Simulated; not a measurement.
# Point defect: H interstitial in AlGaN2

Level of theory: DFT PBE, scalar-relativistic, plane waves, PAW. (420 eV cutoff, 4×4×4 k-mesh, Gaussian smearing of 0.01 eV, collinear spin in charge 0 alone)

Host crystal, relaxed:

```
Al Ga N
1.0
     3.17222    0.00000    0.00000
    -1.58611    2.74722    0.00000
     0.00000    0.00000    5.14278
Al Ga N
1 1 2
Direct
  0.00000 0.00000 0.99930
  0.66667 0.33333 0.49727
  0.66667 0.33333 0.11166
  0.00000 0.00000 0.62817
```

Supercell of 16 atoms, rows in host cell vectors: 0 0 -1; 0 -2 0; -2 0 0. Atoms relax at the host's cell, keeping the symmetry that the supercell leaves at the site. The cell is small, so energies carry finite-size errors of tenths of an eV. The host's Kohn–Sham gap is 2.69 eV. Atoms are taken from and returned to the elements' standard states. Charged cells are corrected for image charges with the computed static dielectric tensor (mean 9.7) and aligned with the host's potential at far atoms (alignment terms reach 0.14 eV; the program doubts the alignment in some charges, where it is up to 0.14 eV). No band-filling term is added, and the Fermi level counts from the host's valence band top.

Defect: H interstitial at (0.312, 0.625, 0.292) of the host cell.

(1) What is the formation energy of the neutral defect?

(2) Does the neutral defect carry a moment, and how do its surroundings relax?

(3) Charges +1, 0, -1 were computed. Which is stable where in the gap?

## Answers

(1) 2.93 eV.

(2) It changes the cell's moment by 1.00 μB. The nearest neighbours before are 2 N at 2.00 Å, 2 Ga at 2.07 Å, 1 N at 2.15 Å, 1 Ga at 2.21 Å, 1 Al at 2.28 Å; after relaxation the atoms near the site are 3 Ga at 2.01 Å, 3 N at 2.18 Å, 3 N at 2.41 Å; the largest move is 0.23 Å.

(3) Among the charges computed the stable one is +1 at the valence band top, changing to -1 at 1.84 eV. Other sites of the defect weren't tried. Levels between neighbouring charges: (+1/0) 1.97 eV, (0/-1) 1.72 eV.

Timing: 8 of the runs behind this took 1.9 s to 1.8 min of wall time each (median 18 s), on 1 to 4 threads of Arm Neoverse V2 or Intel Xeon at 2.5 GHz (Skylake/Cascade Lake), where recorded. Of these: PBE single point (16 atoms), 8.1 s on 4 threads; PBE relaxation (3 runs, 17 atoms), 51 s to 1.8 min each on 4 threads. Launch command of the longest: `dft run input.yaml --threads 4 --pin off --max-ram 10240MiB --backend cpu --events-out ev --progress --plain --runs-dir out`. The times give a sense of scale, and aren't a controlled comparison. Some machines were shared, and the program was a development build.
